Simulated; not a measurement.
Runs of the program on TiSeS. Symmetry: P3m1, No. 156, trigonal system. The conventional cell has a = 3.488 Å, b = 3.488 Å, c = 6.182 Å, α = 90.00°, β = 90.00°, γ = 120.00°. Se (site symmetry 3m) has 3 Ti at 2.57 Å as nearest neighbours. Ti (site symmetry 3m) has 3 S at 2.41 Å and 3 Se at 2.57 Å as nearest neighbours. S (site symmetry 3m) has 3 Ti at 2.41 Å as nearest neighbours. The cell comes from a database or a generator and needn't be the stable form of this composition.

| task | level | cell | cutoff (eV) | points for each segment of the path | gap on the mesh (eV) | pressure (GPa) | relaxed volume (Å³/atom) |
| --- | --- | --- | --- | --- | --- | --- | --- |
| relaxation of cell and atoms | PBE | relaxed | 420 | - | none | 0.0 | 23.42 |
| relaxation of cell and atoms | PBEsol | relaxed | 420 | - | none | 0.0 | 19.71 |
| band structure | r2SCAN | as given | 500 | 14 | none | 0.0 | - |
| relaxation of cell and atoms | r2SCAN | relaxed | 500 | - | none | 0.0 | (a) |

Alike in all rows: potentials or basis built-in PAW; no spin polarisation; k mesh 9 × 9 × 5; smearing fermi-dirac 0.05 eV.

Question: Fill in the values left out.

Answer: (a) 21.68.

Caveats: the plane-wave basis is chosen anew once the cell has moved, so the energies of steps on either side of that aren't comparable (some runs); the PAW data sets come from PBE, with cores solved anew for the run's functional, which leaves a small shift of forces and pressure (some runs); this functional lacks dispersion, which binds the layers, so the pressure and a relaxed spacing across them are unreliable (some runs).

A k mesh can miss the band edges, and the runs leave out spin-orbit coupling on Se.

A gap of «none» marks a metal or a gap under the smearing width.

Wall time of the runs with 3 atoms in the input: r2SCAN band structure, 42 s; PBEsol cell relaxation, 59 s; r2SCAN cell relaxation, 63 s; PBE cell relaxation, 94 s. They ran on 2 threads of AMD EPYC (Zen 3) or Intel Xeon at 2.5 GHz (Skylake/Cascade Lake). Launch command: `dft run input.yaml --threads 2 --pin off --max-ram 5632MiB --backend cpu --events-out ev --progress --plain --runs-dir out`. The times give a sense of scale, and aren't a controlled comparison. The hosts were shared, and the program was a development build.
